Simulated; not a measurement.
# SnSeS (P3m1): further runs

Runs on SnSeS. Level: PBEsol. Tasks: single point, equation of state.

Program: an electronic-structure code. These are calculated values, not measurements. Logs are shortened: lines on timing, memory, paths and dates and some standing lists are left out, and cuts for length are marked.

## Step 1: The structure

It takes space group P3m1 (No. 156, trigonal). The conventional cell has a = 3.760 Å, b = 3.760 Å, c = 6.364 Å, α = 90.00°, β = 90.00°, γ = 120.00°. Around Sn (site symmetry 3m) lie 3 S at 2.61 Å and 3 Se at 2.69 Å. Se (site symmetry 3m) is surrounded by 3 Sn at 2.69 Å. Around S (site symmetry 3m) lie 3 Sn at 2.61 Å.

The cell comes from a database or a generator and needn't be the stable form of this composition.

## Step 2: Single point, PBEsol, 24.42 Å³/atom (volume scaled by 0.94)

input.yaml

```yaml
crystal:
  lattice:
    - [3.6834423407, 0.0, 0.0]
    - [-1.8417211703, 3.1899546404, 0.0]
    - [0.0, 0.0, 6.2341104953]
  atoms:
    - { symbol: Sn, position: [0.3333333333, 0.6666666667, 0.00764606] }
    - { symbol: Se, position: [0.0, 0.0, 0.7577104] }
    - { symbol: S, position: [0.6666666667, 0.3333333333, 0.23464454] }
hamiltonian:
  xc: pbesol
  pseudopotentials: { kind: paw }
kpoints:
  mp_grid: { grid: [8, 8, 4] }
scf:
  occupations: { method: fermi_dirac, width: 0.05 }
output:
  forces: true
  stress: true
  eigenvalues: true
```

Potentials or basis: built-in PAW.

Launch:

```console
$ dft run input.yaml --threads 2 --pin off --max-ram 5632MiB --backend cpu --events-out ev --progress --plain --runs-dir out
```

The log of the run:

```text
Warning: RAYON_NUM_THREADS=2 ignored (pool sized by the plan → 2); use --threads N
Engine: dft, x86_64-unknown-linux-gnu
Pseudopotentials: kind: paw
Pseudopotential: Sn, paw, valence charge 14, recommended cutoff 420 eV (normal), Sn.paw
Pseudopotential: Se, paw, valence charge 16, recommended cutoff 420 eV (normal), Se.paw
Pseudopotential: S, paw, valence charge 6, recommended cutoff 420 eV (normal), S.paw
Functional definition: PBEsol
  exchange = pbesol_x
  correlation = pbesol_c
Crystal: 3 atoms, lattice volume = 73.251 Å³
Basis set: ecut = 420 eV, 1425 PW (Γ), exchange–correlation on 50×50×90 points (8 copies of the dense FFT grid, shifted against one another)
Bands: 22, of which v1, the nominal top of the filled ones, is band 18 counted from 1 (17 counted from 0)
Symmetry: 6 space group operations
Space group: P3m1 (ITA 156), of the structure as read, at distance tolerance 4.2e-5 Å
k-points: 35 of 256 (time reversal used)
Non-local potential: Sn, projectors of the file, l = 0: 2, l = 1: 2, l = 2: 2, l = 3: 2
Non-local potential: Se, projectors of the file, l = 0: 2, l = 1: 2, l = 2: 3, l = 3: 1
Non-local potential: S, projectors of the file, l = 0: 2, l = 1: 2, l = 2: 2
PAW form: soft (Blöchl's): semilocal exchange-correlation on the pseudo side does not see the compensation charge
PAW frozen core: Sn, regenerated for the run's functional, and the local potential with it (the file was generated under x = pbe(κ = 0.804, μ = 0.2195149727645171), c = pbe(β = 0.06672455060314922))
PAW frozen core: Se, regenerated for the run's functional, and the local potential with it (the file was generated under x = pbe(κ = 0.804, μ = 0.2195149727645171), c = pbe(β = 0.06672455060314922))
PAW frozen core: S, regenerated for the run's functional, and the local potential with it (the file was generated under x = pbe(κ = 0.804, μ = 0.2195149727645171), c = pbe(β = 0.06672455060314922))
PAW one-centre angular grid: Sn, 590 points (default); XC on 64 Gauss nodes
PAW one-centre angular grid: Se, 590 points (default); XC on 64 Gauss nodes
PAW one-centre angular grid: S, 110 points (default); XC on 64 Gauss nodes
Initial density: superposition of atomic densities (neutral atoms: chi_scale 0, normalization atom), corrected by the library's trained network
Initial wavefunctions: pseudopotential atomic-orbital guess
Functional: x = pbesol(κ = 0.804, μ = 0.12345679012345678), c = pbesol(β = 0.046)
SCF iter   1: F=—  HF=-12259.940855 eV  |F-HF|=—  |Δ(HF+E_count)|=         —  Δρ=3.90e-3  dr2=1.90e-2  ethr=1.77e-3  ⟨swp⟩=6.2  Hψ=3829  notcnv=0
preconditioner: auto → Resta (q_TF=auto, 2.424 Å⁻¹)  ε∞=2.9  [insulator: Δε(μ)=1.050 eV  Ē_g=15.948 eV  σ=0.050 eV  W_gap=1.00  n_scr=22 (ndim 8)  ℏωp=22.1 eV  f_vac=0.081  D(μ)=0.00/eV (n_scr^D=0)  ε∞_Penn≈2.9]
SCF iter   2: F=—  HF=-12259.934107 eV  |F-HF|=—  |Δ(HF+E_count)|=   6.75e-3  Δρ=1.39e-3  dr2=1.41e-3  ethr=5.27e-5  ⟨swp⟩=2.4  Hψ=1353  notcnv=0
SCF iter   3: F=—  HF=-12259.933848 eV  |F-HF|=—  |Δ(HF+E_count)|=   2.59e-4  Δρ=4.78e-4  dr2=1.52e-4  ethr=3.91e-6  ⟨swp⟩=2.3  Hψ=1210  notcnv=0
SCF iter   4: F=—  HF=-12259.933881 eV  |F-HF|=—  |Δ(HF+E_count)|=   3.33e-5  Δρ=1.81e-4  dr2=2.28e-5  ethr=4.22e-7  ⟨swp⟩=2.5  Hψ=1376  notcnv=0
SCF iter   5: F=—  HF=-12259.933885 eV  |F-HF|=—  |Δ(HF+E_count)|=   4.45e-6  Δρ=4.02e-5  dr2=1.58e-6  ethr=6.33e-8  ⟨swp⟩=2.3  Hψ=1159  notcnv=0
SCF iter   6: F=—  HF=-12259.933886 eV  |F-HF|=—  |Δ(HF+E_count)|=   8.11e-7  Δρ=1.60e-5  dr2=2.44e-7  ethr=4.38e-9  ⟨swp⟩=2.0  Hψ=1400  notcnv=0
SCF iter   7: F=-12259.933887 eV  HF=-12259.933887 eV  |F-HF|=4.69e-8  |Δ(HF+E_count)|=   4.31e-7  Δρ=5.48e-6  dr2=3.82e-8  ethr=2.78e-10  ⟨swp⟩=5.9  Hψ=3168  notcnv=0
SCF 1 converged in 7 iterations: F = -12259.933887 eV  dr2 = 3.82e-8
SCF converged after 7 iterations
Free energy (F): -12259.933887 eV
Harris-Foulkes:  -12259.933887 eV  (|F-HF|=4.69e-8)
Internal energy: -12259.933883 eV  (E = F + TS)
E sigma→0 (E₀):  -12259.933885 eV
Entropy (-TS):   -0.000004 eV (-0.001 meV/atom)
Fermi energy:    7.704044 eV
--- Per-component energies (eV) ---
  E_band       = -502.471182
  E_kinetic    = 415.370928
  E_local      = -4319.578961  (includes V_loc(G=0)·N_el)
  E_nonlocal   = -592.715300
  E_hartree    = 2213.386283
  E_xc         = -578.009811
  E_vxc        = -281.949199  (∫ρ·V_xc dr)
  E_paw        = -6522.666487  (= ΣΔE_a)
  E_vpaw       = -150.376446  (= ΣTr[D̂ρ^β])
  E_aug_tail   = -0.000577  (compensation charges beyond the density's cutoff)
  E_ewald      = -2877.075198
  E_core_change = 1.355240  (= ΣΔE_core)
  E_smearing   = -0.000004  (= −TS)
  E_closure    = -0.000000  (closes the sum)
  Σ components = -12259.933887   (vs F -12259.933887, Δ=0.00e0)
--- Forces (eV/Å), atoms counted from 1 ---
  atom   1  Sn     0.00000000    -0.00000000     0.05335740
  atom   2  Se    -0.00000000    -0.00000000    -0.70424333
  atom   3  S      0.00000000     0.00000000     0.65091660
  max |Σ_I F_I| component: 3.07e-5 eV/Å
--- Stress (GPa, compression-positive) ---
        3.814527      -0.000000      -0.000000
       -0.000000       3.814527      -0.000000
       -0.000000      -0.000000       4.235164
  P = ⅓ Tr σ = 3.9547 GPa (39.547 kbar)
--- Band table (eV; the first three rows and the last of 35) ---
  k-point 0: bands = ["-39.4714", "-39.4714", "-39.4487", "-39.4487", "-39.4389", "-13.9444", "-13.9444", "-13.8946", "-13.8706", "-13.8706", "-7.0035", "-5.0508", "1.3023", "6.1614", "6.1614", "6.8353", "7.1162", "7.1162", "8.7417", "10.4334", "12.1316", "12.1316"]
  k-point 1: bands = ["-39.4714", "-39.4714", "-39.4487", "-39.4487", "-39.4389", "-13.9444", "-13.9444", "-13.8946", "-13.8706", "-13.8706", "-6.9547", "-5.1644", "1.6528", "5.9392", "6.1531", "6.1531", "7.1423", "7.1423", "9.3662", "10.4798", "12.0431", "12.0431"]
  k-point 2: bands = ["-39.4714", "-39.4714", "-39.4487", "-39.4487", "-39.4389", "-13.9444", "-13.9444", "-13.8945", "-13.8706", "-13.8706", "-6.9006", "-5.2801", "2.0927", "5.1671", "6.1451", "6.1451", "7.1684", "7.1684", "9.7617", "10.5362", "11.9582", "11.9582"]
  k-point 34: bands = ["-39.4710", "-39.4707", "-39.4489", "-39.4489", "-39.4383", "-13.9908", "-13.9517", "-13.8819", "-13.8578", "-13.8436", "-4.6942", "-4.4325", "-0.3065", "2.6400", "3.0264", "3.7718", "6.4255", "6.6733", "9.7074", "12.2537", "12.2626", "13.7864"]
```

Run time: 8.3 s. Hardware: 2 threads of Intel Xeon at 2.50GHz (Skylake/Cascade Lake), shared host; peak memory 0.42 GiB.

What came out:

| Quantity | Value |
| --- | --- |
| Free energy | -12259.9339 eV |
| Pressure | 4.0 GPa |
| Largest force | 0.704 eV/Å |
| Band gap on the k mesh | 1.03 eV, indirect (least direct gap 1.50 eV) |

Caveat: spin-orbit coupling is left out, which moves the levels of the heavy elements; this functional lacks dispersion, which binds the layers, so the pressure and a relaxed spacing across them are unreliable; the PAW data sets come from PBE, with cores solved anew for the run's functional, which leaves a small shift of forces and pressure.

## Step 3: Single point, PBEsol, 24.94 Å³/atom (volume scaled by 0.96)

input.yaml, as its differences from that of step 2:

```diff
@@ -2,5 +2,5 @@
   lattice:
-    - [3.6834423407, 0.0, 0.0]
-    - [-1.8417211703, 3.1899546404, 0.0]
-    - [0.0, 0.0, 6.2341104953]
+    - [3.7093829301, 0.0, 0.0]
+    - [-1.8546914651, 3.2124198498, 0.0]
+    - [0.0, 0.0, 6.2780141284]
   atoms:
```

Potentials or basis: built-in PAW.

Launch:

```console
$ dft run input.yaml --threads 2 --pin off --max-ram 5632MiB --backend cpu --events-out ev --progress --plain --runs-dir out
```

Run time: 7.7 s. Hardware: 2 threads of Intel Xeon at 2.50GHz (Skylake/Cascade Lake), shared host; peak memory 0.42 GiB.

The run converged. Its results:

```yaml
Free_energy: -12259.9637 eV
Pressure: 2.2 GPa
Largest_force: 0.465 eV/Å
Band_gap_on_the_k_mesh: 1.00 eV, indirect (least direct gap 1.46 eV)
```

Caveat: spin-orbit coupling is left out, which moves the levels of the heavy elements; this functional lacks dispersion, which binds the layers, so the pressure and a relaxed spacing across them are unreliable; the PAW data sets come from PBE, with cores solved anew for the run's functional, which leaves a small shift of forces and pressure.

## Step 4: Single point, PBEsol, 25.46 Å³/atom (volume scaled by 0.98)

input.yaml, as its differences from that of step 3:

```diff
@@ -2,5 +2,5 @@
   lattice:
-    - [3.7093829301, 0.0, 0.0]
-    - [-1.8546914651, 3.2124198498, 0.0]
-    - [0.0, 0.0, 6.2780141284]
+    - [3.7349656898, 0.0, 0.0]
+    - [-1.8674828449, 3.2345751696, 0.0]
+    - [0.0, 0.0, 6.3213121458]
   atoms:
```

Launch:

```console
$ dft run input.yaml --threads 2 --pin off --max-ram 5632MiB --backend cpu --events-out ev --progress --plain --runs-dir out
```

Wall time 7.5 s (2 threads of Intel Xeon at 2.50GHz (Skylake/Cascade Lake), shared host); peak memory 0.42 GiB.

The run converged. Its results:

```yaml
Free_energy: -12259.9776 eV
Pressure: 0.7 GPa
Largest_force: 0.245 eV/Å
Band_gap_on_the_k_mesh: 0.96 eV, indirect (least direct gap 1.41 eV)
```

Caveat: spin-orbit coupling is left out, which moves the levels of the heavy elements; this functional lacks dispersion, which binds the layers, so the pressure and a relaxed spacing across them are unreliable; the PAW data sets come from PBE, with cores solved anew for the run's functional, which leaves a small shift of forces and pressure.

## Step 5: Single point, PBEsol, 25.98 Å³/atom

input.yaml, as its differences from that of step 4:

```diff
@@ -2,5 +2,5 @@
   lattice:
-    - [3.7349656898, 0.0, 0.0]
-    - [-1.8674828449, 3.2345751696, 0.0]
-    - [0.0, 0.0, 6.3213121458]
+    - [3.76020271, 0.0, 0.0]
+    - [-1.880101355, 3.2564310702, 0.0]
+    - [0.0, 0.0, 6.36402501]
   atoms:
@@ -20 +20,5 @@
   eigenvalues: true
+  write_density: true
+  write_potential: true
+  elf: true
+  volumetric_format: npy
```

Launch:

```console
$ dft run input.yaml --threads 2 --pin off --max-ram 5632MiB --backend cpu --events-out ev --progress --plain --runs-dir out
```

It took 9 s on 2 threads of Intel Xeon at 2.50GHz (Skylake/Cascade Lake), shared host; peak memory 0.44 GiB.

The run converged. Its results:

```
Free energy            : -12259.9772 eV
Pressure               : -0.7 GPa
Largest force          : 0.051 eV/Å
Band gap on the k mesh : 0.93 eV, indirect (least direct gap 1.32 eV)
```

Caveat: spin-orbit coupling is left out, which moves the levels of the heavy elements; this functional lacks dispersion, which binds the layers, so the pressure and a relaxed spacing across them are unreliable; the PAW data sets come from PBE, with cores solved anew for the run's functional, which leaves a small shift of forces and pressure.

## Step 6: Single point, PBEsol, 26.50 Å³/atom (volume scaled by 1.02)

input.yaml, as its differences from that of step 5:

```diff
@@ -2,5 +2,5 @@
   lattice:
-    - [3.76020271, 0.0, 0.0]
-    - [-1.880101355, 3.2564310702, 0.0]
-    - [0.0, 0.0, 6.36402501]
+    - [3.7851054404, 0.0, 0.0]
+    - [-1.8925527202, 3.2779974674, 0.0]
+    - [0.0, 0.0, 6.4061720993]
   atoms:
```

Potentials or basis: built-in PAW.

Launch:

```console
$ dft run input.yaml --threads 2 --pin off --max-ram 5632MiB --backend cpu --events-out ev --progress --plain --runs-dir out
```

It took 10 s on 2 threads of Intel Xeon at 2.50GHz (Skylake/Cascade Lake), shared host; peak memory 0.44 GiB.

It converged, with:

| Property | Result |
| --- | --- |
| Free energy | -12259.9641 eV |
| Pressure | -1.9 GPa |
| Largest force | 0.142 eV/Å |
| Band gap on the k mesh | 0.89 eV, indirect (least direct gap 1.23 eV) |

Caveat: spin-orbit coupling is left out, which moves the levels of the heavy elements; this functional lacks dispersion, which binds the layers, so the pressure and a relaxed spacing across them are unreliable; the PAW data sets come from PBE, with cores solved anew for the run's functional, which leaves a small shift of forces and pressure.

## Step 7: Single point, PBEsol, 27.01 Å³/atom (volume scaled by 1.04)

input.yaml, as its differences from that of step 6:

```diff
@@ -2,5 +2,5 @@
   lattice:
-    - [3.7851054404, 0.0, 0.0]
-    - [-1.8925527202, 3.2779974674, 0.0]
-    - [0.0, 0.0, 6.4061720993]
+    - [3.8096847359, 0.0, 0.0]
+    - [-1.904842368, 3.2992837617, 0.0]
+    - [0.0, 0.0, 6.447771785]
   atoms:
```

Launch:

```console
$ dft run input.yaml --threads 2 --pin off --max-ram 5632MiB --backend cpu --events-out ev --progress --plain --runs-dir out
```

It took 9.6 s on 2 threads of Intel Xeon at 2.50GHz (Skylake/Cascade Lake), shared host; peak memory 0.44 GiB.

Results (log left out):

```yaml
Free_energy: -12259.9397 eV
Pressure: -3.0 GPa
Largest_force: 0.312 eV/Å
Band_gap_on_the_k_mesh: 0.86 eV, indirect (least direct gap 1.14 eV)
```

Caveat: spin-orbit coupling is left out, which moves the levels of the heavy elements; this functional lacks dispersion, which binds the layers, so the pressure and a relaxed spacing across them are unreliable; the PAW data sets come from PBE, with cores solved anew for the run's functional, which leaves a small shift of forces and pressure.

## Step 8: Single point, PBEsol, 27.53 Å³/atom (volume scaled by 1.06)

input.yaml, as its differences from that of step 7:

```diff
@@ -2,5 +2,5 @@
   lattice:
-    - [3.8096847359, 0.0, 0.0]
-    - [-1.904842368, 3.2992837617, 0.0]
-    - [0.0, 0.0, 6.447771785]
+    - [3.833950898, 0.0, 0.0]
+    - [-1.916975449, 3.3202988745, 0.0]
+    - [0.0, 0.0, 6.4888415024]
   atoms:
```

Launch:

```console
$ dft run input.yaml --threads 2 --pin off --max-ram 5632MiB --backend cpu --events-out ev --progress --plain --runs-dir out
```

It took 9.7 s on 2 threads of Intel Xeon at 2.50GHz (Skylake/Cascade Lake), shared host; peak memory 0.44 GiB.

It converged, with:

| Item | Value |
| --- | --- |
| Free energy | -12259.9054 eV |
| Pressure | -4.0 GPa |
| Largest force | 0.468 eV/Å |
| Band gap on the k mesh | 0.83 eV, indirect (least direct gap 1.07 eV) |

Caveat: spin-orbit coupling is left out, which moves the levels of the heavy elements; this functional lacks dispersion, which binds the layers, so the pressure and a relaxed spacing across them are unreliable; the PAW data sets come from PBE, with cores solved anew for the run's functional, which leaves a small shift of forces and pressure.

## Step 9: Equation of state, PBEsol

Potentials or basis: built-in PAW.

No new run: the results of the series are fitted here.

Results:

| Item | Value |
| --- | --- |
| Equilibrium volume | 25.70 Å³/atom |
| Bulk modulus at fixed shape and positions | 68 GPa |
| Pressure derivative of the bulk modulus | 4.7 |

Energy against volume, from the lowest point:
```
volume (Å³/atom)  energy (meV/atom)
          24.417              14.56
          24.936               4.62
          25.456               0.00
          25.975               0.13
          26.495               4.49
          27.015              12.60
          27.534              24.06
```

Caveat: the cell was scaled at fixed shape and fractional positions, which overstates the stiffness of a crystal with free parameters, most of all of layers and chains; this functional lacks dispersion, which binds the layers, so the pressure and a relaxed spacing across them are unreliable.
